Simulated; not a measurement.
Substitutions in Co

Level of theory: DFT PBE, scalar-relativistic, plane waves, PAW. Run with 420 eV cutoff, 18×18×10 k-mesh, Gaussian smearing of 0.10 eV, collinear spin.

Starting point, cell and atoms relaxed:

```yaml
crystal:
  lattice:
    - [2.49226, 0.00000, 0.00000]
    - [-1.24613, 2.15836, 0.00000]
    - [0.00000, 0.00000, 4.03332]
  atoms:
    - { symbol: Co, position: [0.33333, 0.66667, 0.25000] }
    - { symbol: Co, position: [0.66667, 0.33333, 0.75000] }
```

Each substitution replaces an element on all its sites; cell and atoms are then relaxed within the symmetry of the start. The crystals needn't be the stable forms of their compositions. Lengths are those of the primitive cell. Mesh and smearing follow each crystal's size and gap, and collinear spin was kept, from parallel moments, in Co, Ni alone; the others ran without spin polarisation.

Spin-orbit coupling is left out, which matters for the bands and energies of heavy elements.

Task: Give the relaxed structure after Co→Ir.

Result:
```yaml
crystal:
  lattice:
    - [2.74795, 0.00000, 0.00000]
    - [-1.37398, 2.37980, 0.00000]
    - [0.00000, 0.00000, 4.45285]
  atoms:
    - { symbol: Ir, position: [0.33333, 0.66667, 0.25000] }
    - { symbol: Ir, position: [0.66667, 0.33333, 0.75000] }
```
It takes space group P6_3/mmc (No. 194, hexagonal). Conventional cell: a = 2.748 Å, b = 2.748 Å, c = 4.453 Å, α = 90.00°, β = 90.00°, γ = 120.00°. Ir (site symmetry -6m2) has 12 Ir at 2.73 to 2.75 Å as nearest neighbours.

Task: Give the relaxed structure after Co→Ca.

Result:
```yaml
crystal:
  lattice:
    - [3.90481, 0.00000, 0.00000]
    - [-1.95241, 3.38167, 0.00000]
    - [0.00000, 0.00000, 6.41569]
  atoms:
    - { symbol: Ca, position: [0.33333, 0.66667, 0.25000] }
    - { symbol: Ca, position: [0.66667, 0.33333, 0.75000] }
```
The structure is hexagonal, space group P6_3/mmc (No. 194). Conventional cell: a = 3.905 Å, b = 3.905 Å, c = 6.416 Å, α = 90.00°, β = 90.00°, γ = 120.00°. Ca (site symmetry -6m2) is surrounded by 12 Ca at 3.90 to 3.92 Å.

Time and hardware: 7 of the runs behind this (PBE cell relaxation; inputs of 2 atoms) took 14 s to 1.7 min of wall time each (median 31 s), on one thread of various AMD EPYC and Intel Xeon processors. Launch command: `dft run input.yaml --threads 1 --pin off --max-ram 2560MiB --backend cpu --events-out ev --progress --plain --runs-dir out`. The hosts were shared, so the times are rough. The program was a development build.
